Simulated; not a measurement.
The cell is COD entry 9008916, as deposited and not checked against the literature; nothing was relaxed. The listed cell was then made from it by scaling, straining or moving an atom.

An input for TeRh: DFT, PBEsol, all-electron PAW with datasets made for the crystal, scalar-relativistic.

Command: `dft run input.yaml --threads 1 --pin off --max-ram 4096MiB --backend cpu --events-out ev --progress --plain --runs-dir out` The run took 22 s on 1 thread of Arm Neoverse V1, on a shared host, peak memory 0.72 GiB.

```yaml
crystal:
  lattice:
    - [4.0682545605, 0.0, 0.0]
    - [-2.0341272802, 3.5232117985, 0.0]
    - [0.0, 0.0, 5.7710085749]
  atoms:
    - { symbol: Te, position: [0.3333333333, 0.6666666667, 0.25] }
    - { symbol: Te, position: [0.6666666667, 0.3333333333, 0.75] }
    - { symbol: Rh, position: [0.0, 0.0, 0.0] }
    - { symbol: Rh, position: [0.0, 0.0, 0.5] }
kpoints:
  mp_grid: { grid: [10, 10, 6] }
scf:
  occupations: { method: fermi_dirac, width: 0.05 }
hamiltonian:
  xc: pbesol
  pseudopotentials: { kind: all_electron, datasets: crystal }
output:
  forces: true
  stress: true
  eigenvalues: true
  efg: { contact_densities: true }
```

Set-up and iterations as logged by the program (the results part is left out, to be predicted):

```
hamiltonian.pseudopotentials.datasets: crystal makes datasets for this crystal and solves the spheres of its atoms anew in each pass: cutoff 280.0 eV, the density's 1120.0 eV; for an error of 0.50 meV an atom under PBE, 2.0 meV for the cell; an energy difference from a run of another recipe may be off by several times the error for the cell, under r2SCAN by more, where some 0.1 meV an atom stays at smaller errors; Rh in spheres of 1.376 Å, 9 of its electrons in bands, 8 on its site; Te in spheres of 1.376 Å, 6 of its electrons in bands, 10 on its site; only band paths and densities of states list, in semicore columns, the levels of the semicore shells that are solved separately: 4s of Rh, 4p of Rh, 4d of Te
band count auto-derived: 21 (N_el = 30.0; filled up to band 15; 19 by the electrons, moments and atoms)
Engine: dft
Pseudopotentials: kind: all_electron
Pseudopotential: Te, paw, valence charge 16, recommended cutoff 280 eV (normal), Koelling and Harmon's equation, gaussian nucleus
Pseudopotential: Rh, paw, valence charge 17, recommended cutoff 280 eV (normal), Koelling and Harmon's equation, gaussian nucleus
Functional definition: PBEsol
  exchange = pbesol_x
  correlation = pbesol_c
Crystal: 4 atoms, lattice volume = 82.718 Å³
Basis set: ecut = 280 eV, 915 PW (Γ), exchange–correlation on 48×48×64 points (8 copies of the dense FFT grid, shifted against one another)
Bands: 21, of which v1, the nominal top of the filled ones, is band 15 counted from 1 (14 counted from 0)
Symmetry: 24 space group operations
Space group: P63/mmc (ITA 194), of the structure as read, at distance tolerance 4.4e-5 Å
k-points: 56 of 600
Non-local potential: Te, projectors of the file, l = 0: 1, l = 1: 1
Non-local potential: Rh, projectors of the file, l = 0: 1, l = 1: 1, l = 2: 2
PAW form: soft (Blöchl's): semilocal exchange-correlation on the pseudo side does not see the compensation charge
PAW one-centre angular grid: Te, 110 points (default); XC on its mesh's 1857 points in the sphere
PAW one-centre angular grid: Rh, 590 points (default); XC on its mesh's 1879 points in the sphere
Initial density: superposition of atomic densities (neutral atoms: chi_scale 0, normalization atom)
Initial wavefunctions: pseudopotential atomic-orbital guess
Functional: x = pbesol(κ = 0.804, μ = 0.12345679012345678), c = pbesol(β = 0.046)
iter 1 solved again at ethr=5.52e-3 eV; its pass at ethr=1.00e-1 eV (dr2=1.66e0 eV) is discarded
SCF iter   1: F=—  HF=-629859.731328 eV  |F-HF|=—  |Δ(HF+E_count)|=         —  Δρ=4.29e-2  dr2=1.17e0  ethr=5.52e-3  ⟨swp⟩=3.9  Hψ=7498  notcnv=0
SCF iter   2: F=—  HF=-629859.538033 eV  |F-HF|=—  |Δ(HF+E_count)|=   1.93e-1  Δρ=2.08e-2  dr2=3.29e-1  ethr=3.90e-3  ⟨swp⟩=2.0  Hψ=2353  notcnv=0  defer=1
SCF iter   3: F=—  HF=-629859.432919 eV  |F-HF|=—  |Δ(HF+E_count)|=   1.05e-1  Δρ=6.95e-3  dr2=3.61e-2  ethr=1.10e-3  ⟨swp⟩=2.9  Hψ=2435  notcnv=0  defer=4
SCF iter   4: F=—  HF=-629859.421499 eV  |F-HF|=—  |Δ(HF+E_count)|=   1.14e-2  Δρ=2.75e-3  dr2=1.36e-2  ethr=1.20e-4  ⟨swp⟩=3.2  Hψ=3263  notcnv=0  defer=1
iter 5 solved again at ethr=3.87e-6 eV; its pass at ethr=4.53e-5 eV (dr2=1.16e-3 eV) is discarded
SCF iter   5: F=—  HF=-629859.419492 eV  |F-HF|=—  |Δ(HF+E_count)|=   2.01e-3  Δρ=9.65e-4  dr2=1.10e-3  ethr=3.87e-6  ⟨swp⟩=2.1  Hψ=4844  notcnv=0
SCF iter   6: F=—  HF=-629859.419337 eV  |F-HF|=—  |Δ(HF+E_count)|=   1.56e-4  Δρ=1.05e-3  dr2=9.69e-4  ethr=3.67e-6  ⟨swp⟩=3.0  Hψ=2396  notcnv=0
SCF iter   7: F=—  HF=-629859.419191 eV  |F-HF|=—  |Δ(HF+E_count)|=   1.45e-4  Δρ=1.42e-4  dr2=1.86e-5  ethr=3.23e-6  ⟨swp⟩=2.0  Hψ=2052  notcnv=0
SCF iter   8: F=—  HF=-629859.419198 eV  |F-HF|=—  |Δ(HF+E_count)|=   6.49e-6  Δρ=1.12e-4  dr2=1.44e-5  ethr=6.21e-8  ⟨swp⟩=3.3  Hψ=2938  notcnv=0
SCF iter   9: F=—  HF=-629859.419197 eV  |F-HF|=—  |Δ(HF+E_count)|=   1.05e-6  Δρ=4.45e-5  dr2=2.25e-6  ethr=4.80e-8  ⟨swp⟩=2.0  Hψ=2050  notcnv=0
SCF iter  10: F=-629859.419197 eV  HF=-629859.419197 eV  |F-HF|=1.27e-8  |Δ(HF+E_count)|=   1.13e-7  Δρ=8.06e-6  dr2=6.61e-8  ethr=7.51e-9  ⟨swp⟩=2.6  Hψ=2107  notcnv=0
```

Problem. What pressure will this run report?

Solution. -7.45 GPa (positive in compression).
